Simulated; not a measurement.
The system is BiClO.

```
Bi Cl O
1.0
     3.88551    0.00000    0.00000
     0.00000    3.88551    0.00000
     0.00000    0.00000    7.34890
Bi Cl O
2 2 2
Direct
  0.00000 0.50000 0.67096
  0.50000 0.00000 0.32904
  0.50000 0.00000 0.85280
  0.00000 0.50000 0.14720
  0.50000 0.50000 0.50000
  0.00000 0.00000 0.50000
```

Base run:

| Quantity | Value |
| --- | --- |
| Program | unnamed code |
| Functional | PBEsol |
| Potentials or basis | built-in PAW |
| Cutoff | 420 eV (not typed: the program's choice for these potentials) |
| k mesh | 5 × 5 × 3 |
| Occupations | fermi-dirac, width 0.05 eV |
| Spin | spin-orbit coupling, no magnetisation |

Its results: band gap on the k mesh 2.32 eV, indirect (least direct gap 2.76 eV); pressure 0.2 GPa; largest force 0.219 eV/Å.

Task: After a change of settings the same cell gave: band gap on the k mesh 2.42 eV, indirect (least direct gap 2.85 eV); pressure 4.5 GPa; largest force 0.462 eV/Å. Which change was it?
A. functional from PBEsol to LDA
B. functional from PBEsol to PBE
C. k mesh from 5 × 5 × 3 to 7 × 7 × 4; spin from spin-orbit coupling, no magnetisation to no spin polarisation; potential files from those of the base run to others of the same set

Result: B.

PBE binds less tightly than PBEsol, so the same cell stands under more pressure.

Caveats: the k mesh misses the band edges, so the gap on the mesh is wider than the one along the path; the PAW data sets come from PBE, with cores solved anew for the run's functional, which leaves a small shift of forces and pressure (some runs).

Wall time of the runs with 6 atoms in the input: PBEsol band structure, 6.2 s; LDA band structure with spin-orbit coupling, 68 s; PBEsol band structure with spin-orbit coupling, 2.5 min; PBE band structure with spin-orbit coupling, 3.3 min. They ran on 2 threads of various Arm Neoverse and Intel Xeon processors. Each time covers all that its run computed. The hosts were shared with other jobs. The program was a development build.
